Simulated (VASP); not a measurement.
# CuO (Tenorite) (Cc) in VASP: a series of runs

The runs below take CuO (Tenorite) through equation of state, with PBEsol, PBE.

Everything below comes from runs of VASP 6.6.1. Logs are shortened: lines on timing, memory, paths and dates and some standing lists are left out, and cuts for length are marked.

## 1. Starting point

It takes space group Cc (No. 9, monoclinic). Conventional cell: a = 4.689 Å, b = 3.427 Å, c = 5.132 Å, α = 90.00°, β = 99.65°, γ = 90.00°. Cu (site symmetry 1) has 4 O at 1.91 to 2.02 Å as nearest neighbours. O (site symmetry 1) has 4 Cu at 1.91 to 2.02 Å as nearest neighbours.

## 2. Equation of state, PBEsol, 9.55 Å³/atom (volume scaled by 0.94)

File INCAR:

```
SYSTEM = CuO
ALGO     = Normal         ! electronic algorithm
EDIFF    = 1E-7           ! SCF threshold, eV
ENCUT    = 520            ! plane-wave cutoff, eV
GGA      = PS             ! functional
ISIF     = 2              ! what is computed and relaxed
ISMEAR   = -1             ! smearing method
LASPH    = .TRUE.         ! aspherical terms in the spheres
LCHARG   = .FALSE.        ! write CHGCAR
LREAL    = .FALSE.        ! projectors in reciprocal space
LWAVE    = .FALSE.        ! write WAVECAR
NBANDS   = 25             ! bands
NELM     = 100            ! most SCF steps
PREC     = Accurate       ! precision mode
SIGMA    = 0.05           ! smearing width, eV
```

File KPOINTS:

```
k-points
0
G
  10 10 5
  0 0 0
```

File POSCAR:

```
CuO
1.0
    2.2967865698     -1.6784228387      0.0000000000
    2.2967865698      1.6784228387      0.0000000000
   -0.8429870921      0.0000000000      4.9561536082
Cu O
2 2
Direct
    0.4968000000      0.0032000000      0.5000000000
    0.0032000000      0.4968000000      0.0000000000
    0.4056000000      0.5714000000      0.7537000000
    0.5714000000      0.4056000000      0.2537000000
```

Potentials or basis: VASP PAW PBE potentials, release 64 (Cu, O).

Command:

```bash
$ cat potpaw_PBE.64/Cu/POTCAR potpaw_PBE.64/O/POTCAR > POTCAR
$ mpirun -np 1 vasp_std > vasp.out
```

OUTCAR:

```text
SYSTEM = CuO
   EDIFF = 1E-7
   ENCUT = 520
   GGA = PS
   ISIF = 2
   ISMEAR = -1
   LASPH = .TRUE.
   LREAL = .FALSE.
   NELM = 100
   PREC = Accurate

 Found    141 irreducible k-points:

 Following reciprocal coordinates:
            Coordinates               Weight
  0.000000  0.000000  0.000000      1.000000
  0.100000 -0.000000  0.000000      4.000000
  0.200000 -0.000000  0.000000      4.000000
  0.300000 -0.000000  0.000000      4.000000
  0.400000 -0.000000  0.000000      4.000000
  0.500000 -0.000000  0.000000      2.000000
   k-points           NKPTS =    141   k-points in BZ     NKDIM =    141   number of bands    NBANDS=     25
   number of dos      NEDOS =    301   number of ions     NIONS =      4
   total plane-waves  NPLWV =  23040
   dimension x,y,z NGX =    24 NGY =   24 NGZ =   40
   dimension x,y,z NGXF=    48 NGYF=   48 NGZF=   80
   ions per type =               2   2
   NGX,Y,Z   is equivalent  to a cutoff of  14.03, 14.03, 13.23 a.u.
   NGXF,Y,Z  is equivalent  to a cutoff of  28.05, 28.05, 26.45 a.u.
 SYSTEM =  CuO
   PREC   = accura    normal or accurate (medium, high low for compatibility)
   ISTART =      0    job   : 0-new  1-cont  2-samecut
   ICHARG =      2    charge: 1-file 2-atom 10-const
   ISPIN  =      1    spin polarized calculation?
   LNONCOLLINEAR =      F non collinear calculations
   LSORBIT =      F    spin-orbit coupling
   LASPH  =      T    aspherical Exc in radial PAW
   ENCUT  =  520.0 eV  38.22 Ry    6.18 a.u.   5.29  5.29  9.35*2*pi/ulx,y,z
   NELM   =    100;   NELMIN=  2; NELMDL= -5     # of ELM steps
   EDIFF  = 0.1E-06   stopping-criterion for ELM
   LREAL  =      F    real-space projection
   EDIFFG = 0.1E-05   stopping-criterion for IOM
   NSW    =      0    number of steps for IOM
   IBRION =     -1    ionic relax: 0-MD 1-quasi-New 2-CG
   NFREE  =      0    steps in history (QN), initial steepest desc. (CG)
   ISIF   =      2    stress and relaxation
   ISYM   =      2    0-nonsym 1-usesym 2-fastsym
   POTIM  = 0.5000    time-step for ionic-motion
   TEBEG  =    0.0;   TEEND  =   0.0 temperature during run
   PSTRESS=    0.0 pullay stress
   NELECT =      34.0000    total number of electrons
   NUPDOWN=      -1.0000    fix difference up-down
   EMIN   =  10.00;   EMAX   =-10.00  energy-range for DOS
   EFERMI =   0.00;   METHOD = LEGACY
   ISMEAR =    -1;   SIGMA  =   0.05  broadening in eV -4-tet -1-fermi 0-gaus
   EFERMI_NEDOS =   21; number of points for ismear=-14 and -15
   IALGO  =     38    algorithm
   IMIX   =      4    mixing-type and parameters
     AMIX     =   0.40;   BMIX     =  1.00
     AMIX_MAG =   1.60;   BMIX_MAG =  1.00
  volume/ion in A,a.u.               =       9.55        64.47
  Fermi-wavevector in a.u.,A,eV,Ry     =   1.574595  2.975553 33.733598  2.479350
  Thomas-Fermi vector in A             =   2.675706
   LORBIT       =      0    0 simple, 1 ext, 2 COOP (PROOUT), +10 PAW based schemes
   GGA     = PS    functional components
   LHFCALC =     F    Hartree Fock is set to
   AEXX    =    0.0000 exact exchange contribution
   IVDW    =     0    specifies the selected vdW correction
   LEPSILON=     F    determine dielectric tensor
   LRPA    =     F    only Hartree local field effects (RPA)
 non-spin polarized calculation
  energy-cutoff  :      520.00
  volume of cell :       38.21
 maximum number of plane-waves:      1045
 NGX is ok and might be reduce to    24
   NGX = 11   NGY = 11   NGZ = 19

 number of electron      34.0000012 magnetization

 Free energy of the ion-electron system (eV)
  ---------------------------------------------------
  ext. energy  EPLUGINS =         0.00000000
  ---------------------------------------------------
  free energy    TOTEN  =       -21.24178777 eV

  energy without entropy =      -21.22352933  energy(sigma->0) =      -21.23265855

 E-fermi :   6.3821     XC(G=0): -12.5260

 val. band max:        6.3726782101   @ k =   0.5000   0.1000   0.2000
 cond. band min:       6.3891606550   @ k =  -0.1000   0.0000   0.4000
 fundamental gap:      0.0164824448
 Fermi energy:         6.3821049754

 k-point     1 :       0.0000    0.0000    0.0000
  band No.  band energies     occupation
      1     -14.0720      2.00000
      2     -12.5446      2.00000
      3      -2.4495      2.00000
      4       0.3443      2.00000
      5       0.7260      2.00000
      6       2.6660      2.00000
[... 17 lines left out ...]
     24      22.8496      0.00000
     25      23.2905      0.00000

 k-point     2 :       0.1000   -0.0000    0.0000
  band No.  band energies     occupation
      1     -13.9946      2.00000
      2     -12.5210      2.00000
      3      -2.3321      2.00000
      4       0.3231      2.00000
      5       0.6953      2.00000
      6       1.8759      2.00000
[... 17 lines left out ...]
     24      22.5209      0.00000
     25      23.6678      0.00000

 k-point     3 :       0.2000   -0.0000    0.0000
  band No.  band energies     occupation
      1     -13.7837      2.00000
      2     -12.4581      2.00000
      3      -2.0174      2.00000
      4       0.2412      2.00000
      5       0.5505      2.00000
      6       0.8194      2.00000
[... 17 lines left out ...]
     24      21.6272      0.00000
     25      23.2062      0.00000

 k-point     4 :       0.3000   -0.0000    0.0000
  band No.  band energies     occupation
      1     -13.5034      2.00000
      2     -12.3787      2.00000
      3      -1.6198      2.00000
      4      -0.4374      2.00000
      5       0.1522      2.00000
      6       0.7032      2.00000
[... 17 lines left out ...]
     24      20.5169      0.00000
     25      22.7797      0.00000

 k-point     5 :       0.4000   -0.0000    0.0000
  band No.  band energies     occupation
      1     -13.2573      2.00000
      2     -12.3145      2.00000
      3      -1.3344      2.00000
      4      -1.1721      2.00000
      5       0.1053      2.00000
      6       0.7089      2.00000
[... 17 lines left out ...]
     24      19.6702      0.00000
     25      22.4106      0.00000

 k-point     6 :       0.5000   -0.0000    0.0000
  band No.  band energies     occupation
      1     -13.1576      2.00000
      2     -12.2901      2.00000
      3      -1.5059      2.00000
      4      -1.1643      2.00000
      5       0.1046      2.00000
      6       0.7094      2.00000
[... 17 lines left out ...]
     24      19.3853      0.00000
     25      22.2561      0.00000

 [... further k-points ...]

------------------------ aborting loop because EDIFF is reached ----------------------------------------

  FORCE on cell =-STRESS in cart. coord.  units (eV):
  Direction    XX          YY          ZZ          XY          YZ          ZX
  --------------------------------------------------------------------------------------
  -------------------------------------------------------------------------------------
  Total        2.5541743      2.2698052      2.6780715      0.0000000      0.0000000     -0.7254235
  in kB      107.0938032     95.1705116    112.2886788      0.0000000      0.0000000    -30.4162312
  external PRESSURE =     104.8509979 kB  Pullay stress =       0.0000000 kB

 VOLUME and BASIS-vectors are now :
 -----------------------------------------------------------------------------
  energy-cutoff  :      520.00
  volume of cell :       38.21
      direct lattice vectors                 reciprocal lattice vectors
     2.296786570 -1.678422839  0.000000000     0.217695456 -0.297898711  0.037027597
     2.296786570  1.678422839  0.000000000     0.217695456  0.297898711  0.037027597
    -0.842987092  0.000000000  4.956153608     0.000000000  0.000000000  0.201769372

 POSITION                                       TOTAL-FORCE (eV/Angst)
 -----------------------------------------------------------------------------------
      0.72690     -0.82847      2.47808        -0.772834     -0.447512      0.307231
      1.14839      0.82847      0.00000        -0.772834      0.447512      0.307231
      1.60860      0.27828      3.73545         0.772834     -0.161511     -0.307231
      2.03009     -0.27828      1.25738         0.772834      0.161511     -0.307231
 -----------------------------------------------------------------------------------
    total drift:                                0.000209      0.000000      0.000567

  FREE ENERGIE OF THE ION-ELECTRON SYSTEM (eV)
  ---------------------------------------------------
  free  energy   TOTEN  =       -21.2417877723 eV

  energy  without entropy=      -21.2235293326  energy(sigma->0) =      -21.23265855
```

Run time: 65 s. Hardware: 1 thread of Intel Xeon 6975P-C (Granite Rapids), shared host; peak memory 0.23 GiB.

What came out:

```yaml
Free_energy: -21.2418 eV
Pressure: 10.5 GPa
Largest_force: 0.944 eV/Å
Band_gap_on_the_k_mesh: none (metal or under the smearing width)
```

Caveat: the PAW data sets were made with another functional, which shifts forces and pressure a little; the run has no spin polarisation; semilocal functionals often make such compounds metallic where correlation or magnetic order opens a gap, which also shifts bond lengths.

## 3. Equation of state, PBEsol, 9.76 Å³/atom (volume scaled by 0.96)

INCAR is that of step 2.

KPOINTS is that of step 2.

File POSCAR:

```
CuO
1.0
    2.3129616560     -1.6902431073      0.0000000000
    2.3129616560      1.6902431073      0.0000000000
   -0.8489238166      0.0000000000      4.9910572484
Cu O
2 2
Direct
    0.4968000000      0.0032000000      0.5000000000
    0.0032000000      0.4968000000      0.0000000000
    0.4056000000      0.5714000000      0.7537000000
    0.5714000000      0.4056000000      0.2537000000
```

Potentials or basis: VASP PAW PBE potentials, release 64 (Cu, O).

Command:

```bash
$ cat potpaw_PBE.64/Cu/POTCAR potpaw_PBE.64/O/POTCAR > POTCAR
$ mpirun -np 1 vasp_std > vasp.out
```

Run time: 55 s. Hardware: 1 thread of Intel Xeon 6975P-C (Granite Rapids), shared host; peak memory 0.23 GiB.

Results (log left out):

- Free energy: -21.2843 eV
- Pressure: 5.8 GPa
- Largest force: 0.872 eV/Å
- Band gap on the k mesh: none (metal or under the smearing width)

Caveat: the PAW data sets were made with another functional, which shifts forces and pressure a little; the run has no spin polarisation; semilocal functionals often make such compounds metallic where correlation or magnetic order opens a gap, which also shifts bond lengths.

## 4. Equation of state, PBEsol, 9.96 Å³/atom (volume scaled by 0.98)

INCAR is that of step 3.

KPOINTS is that of step 3.

File POSCAR:

```
CuO
1.0
    2.3289136198     -1.7019003246      0.0000000000
    2.3289136198      1.7019003246      0.0000000000
   -0.8547786486      0.0000000000      5.0254794206
Cu O
2 2
Direct
    0.4968000000      0.0032000000      0.5000000000
    0.0032000000      0.4968000000      0.0000000000
    0.4056000000      0.5714000000      0.7537000000
    0.5714000000      0.4056000000      0.2537000000
```

Command:

```bash
$ cat potpaw_PBE.64/Cu/POTCAR potpaw_PBE.64/O/POTCAR > POTCAR
$ mpirun -np 1 vasp_std > vasp.out
```

Wall time 55 s (1 thread of Intel Xeon 6975P-C (Granite Rapids), shared host); peak memory 0.24 GiB.

Results (log left out):

- Free energy: -21.3043 eV
- Pressure: 1.7 GPa
- Largest force: 0.804 eV/Å
- Band gap on the k mesh: none (metal or under the smearing width)

Caveat: the PAW data sets were made with another functional, which shifts forces and pressure a little; the run has no spin polarisation; semilocal functionals often make such compounds metallic where correlation or magnetic order opens a gap, which also shifts bond lengths.

## 5. Equation of state, PBEsol, 10.37 Å³/atom (volume scaled by 1.02)

INCAR is that of step 4.

KPOINTS is that of step 4.

File POSCAR:

```
CuO
1.0
    2.3601779360     -1.7247473506      0.0000000000
    2.3601779360      1.7247473506      0.0000000000
   -0.8662535568      0.0000000000      5.0929435705
Cu O
2 2
Direct
    0.4968000000      0.0032000000      0.5000000000
    0.0032000000      0.4968000000      0.0000000000
    0.4056000000      0.5714000000      0.7537000000
    0.5714000000      0.4056000000      0.2537000000
```

Command:

```bash
$ cat potpaw_PBE.64/Cu/POTCAR potpaw_PBE.64/O/POTCAR > POTCAR
$ mpirun -np 1 vasp_std > vasp.out
```

Wall time 59 s (1 thread of Intel Xeon 6975P-C (Granite Rapids), shared host); peak memory 0.24 GiB.

It converged, with:

* Free energy: -21.2867 eV
* Pressure: -5.4 GPa
* Largest force: 0.744 eV/Å
* Band gap on the k mesh: none (metal or under the smearing width)

Caveat: the PAW data sets were made with another functional, which shifts forces and pressure a little; the run has no spin polarisation; semilocal functionals often make such compounds metallic where correlation or magnetic order opens a gap, which also shifts bond lengths.

## 6. Equation of state, PBEsol, 10.57 Å³/atom (volume scaled by 1.04)

INCAR is that of step 5.

KPOINTS is that of step 5.

File POSCAR:

```
CuO
1.0
    2.3755041962     -1.7359473225      0.0000000000
    2.3755041962      1.7359473225      0.0000000000
   -0.8718787375      0.0000000000      5.1260155593
Cu O
2 2
Direct
    0.4968000000      0.0032000000      0.5000000000
    0.0032000000      0.4968000000      0.0000000000
    0.4056000000      0.5714000000      0.7537000000
    0.5714000000      0.4056000000      0.2537000000
```

Potentials or basis: VASP PAW PBE potentials, release 64 (Cu, O).

Command:

```bash
$ cat potpaw_PBE.64/Cu/POTCAR potpaw_PBE.64/O/POTCAR > POTCAR
$ mpirun -np 1 vasp_std > vasp.out
```

Wall time 61 s (1 thread of Intel Xeon 6975P-C (Granite Rapids), shared host); peak memory 0.24 GiB.

It converged, with:

- Free energy: -21.2531 eV
- Pressure: -8.3 GPa
- Largest force: 0.739 eV/Å
- Band gap on the k mesh: none (metal or under the smearing width)

Caveat: the PAW data sets were made with another functional, which shifts forces and pressure a little; the run has no spin polarisation; semilocal functionals often make such compounds metallic where correlation or magnetic order opens a gap, which also shifts bond lengths.

## 7. Equation of state, PBEsol, 10.77 Å³/atom (volume scaled by 1.06)

INCAR is that of step 6.

KPOINTS is that of step 6.

File POSCAR:

```
CuO
1.0
    2.3906352041     -1.7470046099      0.0000000000
    2.3906352041      1.7470046099      0.0000000000
   -0.8774322550      0.0000000000      5.1586662202
Cu O
2 2
Direct
    0.4968000000      0.0032000000      0.5000000000
    0.0032000000      0.4968000000      0.0000000000
    0.4056000000      0.5714000000      0.7537000000
    0.5714000000      0.4056000000      0.2537000000
```

Command:

```bash
$ cat potpaw_PBE.64/Cu/POTCAR potpaw_PBE.64/O/POTCAR > POTCAR
$ mpirun -np 1 vasp_std > vasp.out
```

Run time: 59 s. Hardware: 1 thread of Intel Xeon 6975P-C (Granite Rapids), shared host; peak memory 0.25 GiB.

The run converged. Its results:

* Free energy: -21.2054 eV
* Pressure: -10.9 GPa
* Largest force: 0.739 eV/Å
* Band gap on the k mesh: none (metal or under the smearing width)

Caveat: the PAW data sets were made with another functional, which shifts forces and pressure a little; the run has no spin polarisation; semilocal functionals often make such compounds metallic where correlation or magnetic order opens a gap, which also shifts bond lengths.

## 8. Equation of state, PBEsol

Potentials or basis: VASP PAW PBE potentials, release 64 (Cu, O).

This step only gathers the single runs of the series.

Results:

| Quantity | Value |
| --- | --- |
| Equilibrium volume | 10.06 Å³/atom |
| Bulk modulus at fixed shape and positions | 184 GPa |
| Pressure derivative of the bulk modulus | 4.7 |

Energy against volume, from the lowest point:
| volume (Å³/atom) | energy (meV/atom) |
| --- | --- |
| 9.553 | 15.64 |
| 9.756 | 5.03 |
| 9.959 | 0.01 |
| 10.163 | 0.00 |
| 10.366 | 4.42 |
| 10.569 | 12.82 |
| 10.772 | 24.74 |

Caveat: the cell was scaled at fixed shape and fractional positions, which overstates the stiffness of a crystal with free parameters, most of all of layers and chains; the PAW data sets were made with another functional, which shifts forces and pressure a little; the run has no spin polarisation.

## 9. Equation of state, PBE, 9.55 Å³/atom (volume scaled by 0.94)

File INCAR:

```
SYSTEM = CuO
PREC = Accurate
ENCUT = 520
EDIFF = 1E-7
ISMEAR = -1
SIGMA = 0.05
LREAL = .FALSE.
LASPH = .TRUE.
NELM = 80
ALGO = Normal
ISIF = 2
LWAVE = .FALSE.
LCHARG = .FALSE.
GGA = PE
NBANDS = 25
```

File KPOINTS:

```
Automatic mesh
0
G
  10 10 5
  0 0 0
```

File POSCAR:

```
CuO
1.0
    2.2967865698     -1.6784228387      0.0000000000
    2.2967865698      1.6784228387      0.0000000000
   -0.8429870921      0.0000000000      4.9561536082
Cu O
2 2
Direct
    0.4968000000      0.0032000000      0.5000000000
    0.0032000000      0.4968000000      0.0000000000
    0.4056000000      0.5714000000      0.7537000000
    0.5714000000      0.4056000000      0.2537000000
```

Potentials or basis: VASP PAW PBE potentials, release 64 (Cu, O).

Command:

```bash
$ cat potpaw_PBE.64/Cu/POTCAR potpaw_PBE.64/O/POTCAR > POTCAR
$ mpirun -np 1 vasp_std > vasp.out
```

Run time: 2.5 min. Hardware: 1 thread of Intel Xeon Platinum 8488C (Sapphire Rapids), shared host; peak memory 0.23 GiB.

The run converged. Its results:

| Item | Value |
| --- | --- |
| Free energy | -19.2909 eV |
| Pressure | 19.9 GPa |
| Largest force | 0.995 eV/Å |
| Band gap on the k mesh | none (metal or under the smearing width) |

Caveat: the run has no spin polarisation; semilocal functionals often make such compounds metallic where correlation or magnetic order opens a gap, which also shifts bond lengths.

## 10. Equation of state, PBE, 9.76 Å³/atom (volume scaled by 0.96)

File INCAR:

```
PREC = Accurate
ENCUT = 520
EDIFF = 1E-7
ISMEAR = -1
SIGMA = 0.05
LREAL = False
LASPH = True
NELM = 100
ALGO = Normal
ISIF = 2
LWAVE = False
LCHARG = False
GGA = PE
NBANDS = 25
```

File KPOINTS:

```
regular mesh
0
Gamma
  10 10 5
```

File POSCAR:

```
CuO
1.0
    2.3129616560     -1.6902431073      0.0000000000
    2.3129616560      1.6902431073      0.0000000000
   -0.8489238166      0.0000000000      4.9910572484
Cu O
2 2
Direct
    0.4968000000      0.0032000000      0.5000000000
    0.0032000000      0.4968000000      0.0000000000
    0.4056000000      0.5714000000      0.7537000000
    0.5714000000      0.4056000000      0.2537000000
```

Command:

```bash
$ cat potpaw_PBE.64/Cu/POTCAR potpaw_PBE.64/O/POTCAR > POTCAR
$ mpirun -np 1 vasp_std > vasp.out
```

Run time: 2 min. Hardware: 1 thread of Intel Xeon Platinum 8488C (Sapphire Rapids), shared host; peak memory 0.24 GiB.

The run converged. Its results:

- Free energy: -19.3800 eV
- Pressure: 14.9 GPa
- Largest force: 0.921 eV/Å
- Band gap on the k mesh: none (metal or under the smearing width)

Caveat: the run has no spin polarisation; semilocal functionals often make such compounds metallic where correlation or magnetic order opens a gap, which also shifts bond lengths.

(Continued in part 2 of 2.)
